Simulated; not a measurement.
Where the states of CdTe lie

```yaml
crystal:
  lattice:
    - [4.62467, 0.00000, 0.00000]
    - [-2.31233, 4.00508, 0.00000]
    - [0.00000, 0.00000, 10.49998]
  atoms:
    - { symbol: Cd, position: [0.00000, 0.49363, 0.66667] }
    - { symbol: Cd, position: [0.50637, 0.50637, 0.00000] }
    - { symbol: Cd, position: [0.49363, 0.00000, 0.33333] }
    - { symbol: Te, position: [0.00000, 0.49712, 0.16667] }
    - { symbol: Te, position: [0.50288, 0.50288, 0.50000] }
    - { symbol: Te, position: [0.49712, 0.00000, 0.83333] }
```

The cell is the one relaxed in the Materials Project (mp-1492), not relaxed further here; entries there can be hypothetical.

Spin–orbit coupling is left out, though it moves levels of the heavy atoms by tenths of an eV or more.

Method: DFT, PBEsol, all-electron LAPW, scalar-relativistic.

The runs use a Γ-centred 9×9×4 k mesh, Fermi–Dirac smearing of 0.03 eV, basis error target 0.5 meV/atom, no spin polarisation.

States per eV and cell, averaged over 0.6 eV, from -4.6 to 3.6 eV, with energies (bin centres) from the Fermi level; empty bins are left out. 

```json
{"E (eV)": "-4.4", "total": "4.49"}
{"E (eV)": "-3.8", "total": "2.09"}
{"E (eV)": "-3.2", "total": "3.19"}
{"E (eV)": "-2.6", "total": "2.66"}
{"E (eV)": "-2.0", "total": "4.56"}
{"E (eV)": "-1.4", "total": "6.19"}
{"E (eV)": "-0.8", "total": "6.09"}
{"E (eV)": "-0.2", "total": "0.72"}
{"E (eV)": "0.4", "total": "0.02"}
{"E (eV)": "1.0", "total": "0.25"}
{"E (eV)": "1.6", "total": "3.01"}
{"E (eV)": "2.2", "total": "3.71"}
{"E (eV)": "2.8", "total": "3.12"}
{"E (eV)": "3.4", "total": "3.31"}
```

Time and hardware: the run behind this (6 atoms in its input) took 1.8 min of wall time on 2 threads of Intel Xeon Platinum 8559C (Emerald Rapids), with a peak memory of 1.2 GiB. The command was `dft run input.yaml --threads 2 --pin off --max-ram 8192MiB --backend cpu --events-out ev --progress --plain --runs-dir out`. The host was shared with other jobs. The program was a development build.
